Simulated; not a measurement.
CdPbS2: what symmetry allows forces and stress to be

```
CELL_PARAMETERS angstrom
4.09158 0.00000 0.00000
0.00000 4.09158 0.00000
0.00000 0.00000 5.79443
ATOMIC_POSITIONS crystal
Cd 0.00000 0.00000 0.00000
Pb 0.50000 0.50000 0.50000
S 0.00000 0.05499 0.50000
S 0.50000 0.50000 0.00000
```

These are results of DFT PBE, scalar-relativistic, plane waves, PAW, not measurements.

Cutoff 420 eV; k points 10×10×6 on the computed 4-atom cell (Γ-centred); Gaussian smearing, width 0.10 eV; no spin polarisation.

This distorted cell has space group Pmm2, with 4 operations.

Q: Without a calculation: in which directions can each atom feel a force?

A: A force must be left unchanged by every operation that keeps its atom in place, so it lies in the space that those operations leave fixed. Atoms that the group maps onto each other feel forces of one size.
```json
{"atom": "Cd1", "site symmetry": "mm2", "operations at the site": "4", "equivalent to atom": "1", "allowed force (Cartesian)": "along (0.00, 1.00, 0.00)"}
{"atom": "Pb2", "site symmetry": "mm2", "operations at the site": "4", "equivalent to atom": "2", "allowed force (Cartesian)": "along (0.00, 1.00, 0.00)"}
{"atom": "S3", "site symmetry": "mm2", "operations at the site": "4", "equivalent to atom": "3", "allowed force (Cartesian)": "along (0.00, 1.00, 0.00)"}
{"atom": "S4", "site symmetry": "mm2", "operations at the site": "4", "equivalent to atom": "4", "allowed force (Cartesian)": "along (0.00, 1.00, 0.00)"}
```

That leaves 4 independent force components of 12, tied by 1 condition that the forces sum to zero, so 3 remain. A relaxation in this cell that keeps the symmetry moves the atoms in these directions alone.

Q: And the stress tensor?

A: It must be invariant under the point group, which leaves 3 independent components: yz, xz, xy vanish.

Q: Do the computed values obey this?

A: Yes. Forces (eV/Å):
```
Cd1  0.000 -0.015  0.000
Pb2  0.000  0.463  0.000
S3   0.000 -0.576  0.000
S4   0.000  0.127  0.000
```

Stress (GPa, compression positive, xx yy zz yz xz xy): 0.38 0.38 -0.53 0.00 0.00 0.00. The program imposes the same operations on density, forces and stress, so this confirms the analysis and is no independent test of the calculation.

Spin–orbit coupling is left out, which can shift energies with elements as heavy as these.

The PBE single point behind this (4 atoms in its input) took 23 s of wall time on one thread (processor not recorded). The command was `dft run input.yaml --threads 1 --pin off --max-ram 1331MiB --backend cpu --events-out ev --progress --plain --runs-dir out`. The program was a development build.
